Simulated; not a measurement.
# Calculated O-17 NMR of the central transition for BiPO4

Cell: an entry of the Crystallography Open Database (COD).

Space group P2_1 (No. 4); a = 4.7100, b = 7.0600, c = 4.8800 Å, β = 96.30°.

| site | Wyckoff | site symmetry | x | y | z |
| --- | --- | --- | --- | --- | --- |
| Bi | 2a | 1 | 0.1750 | 0.0000 | 0.1440 |
| P | 2a | 1 | 0.3250 | 0.5000 | 0.3100 |
| O5 | 2a | 1 | 0.1250 | 0.6680 | 0.2200 |
| O7 | 2a | 1 | 0.2570 | 0.3320 | 0.1080 |
| O9 | 2a | 1 | 0.2780 | 0.4390 | 0.6070 |
| O11 | 2a | 1 | 0.6400 | 0.5610 | 0.3000 |

One atom of each set is listed.

The numbers come from a DFT calculation (PBE, plane waves and PAW, scalar-relativistic, 420 eV cutoff, Γ-centred 5×3×4 k-points, Fermi–Dirac smearing 0.02 eV).

O-17 has I = 5/2 and Q = -25.58 mb (Pyykkö 2018); at 16.4 T its Larmor frequency is ν₀ = 94.7 MHz. Only the quadrupole interaction is simulated: positions count from each site's isotropic chemical shift, and J coupling is left out, as are shift anisotropy and dipolar coupling, which fast spinning averages.

Q: What does the O-17 spectrum (fast magic-angle spinning) show for each site?

A: 

```json
{"site": "O5", "first shell": "1 P at 1.55 Å; also 2 Bi at 2.39–2.45 Å", "C_Q (MHz)": "-4.46", "η": "0.85", "P_Q (MHz)": "4.97", "δ_QIS (ppm)": "-16.6", "breadth (kHz)": "3.53"}
{"site": "O7", "first shell": "1 P at 1.55 Å; also 3 Bi at 2.39–3.29 Å", "C_Q (MHz)": "-4.50", "η": "0.54", "P_Q (MHz)": "4.71", "δ_QIS (ppm)": "-14.8", "breadth (kHz)": "3.26"}
{"site": "O9", "first shell": "1 P at 1.55 Å; also 2 Bi at 2.60–2.76 Å", "C_Q (MHz)": "-4.41", "η": "0.82", "P_Q (MHz)": "4.88", "δ_QIS (ppm)": "-15.9", "breadth (kHz)": "3.41"}
{"site": "O11", "first shell": "1 P at 1.55 Å; also 2 Bi at 2.46–2.79 Å", "C_Q (MHz)": "4.45", "η": "0.77", "P_Q (MHz)": "4.87", "δ_QIS (ppm)": "-15.9", "breadth (kHz)": "3.42"}
```

δ_QIS = −(ν_Q²/30ν₀²)[I(I+1) − 3/4](1 + η²/3) × 10⁶ ppm with ν_Q = 3|C_Q|/[2I(2I−1)]; it falls as 1/B₀² in ppm, and the breadth as 1/B₀ in kHz.

At this cell the principal stresses reach 7 GPa in size with PBE, which can matter for small gradients. The largest force is 1.8 eV/Å, so the atoms aren't at the calculated equilibrium and relaxing them would move these values.

A run of the calculation behind this (12 atoms in its input) needed 38 s on one thread of Arm Neoverse V1. The command was `dft run input.yaml --threads 1 --pin off --max-ram 2560MiB --backend cpu --events-out ev --progress --plain --runs-dir out`. The host was shared with other jobs. The program was a development build.
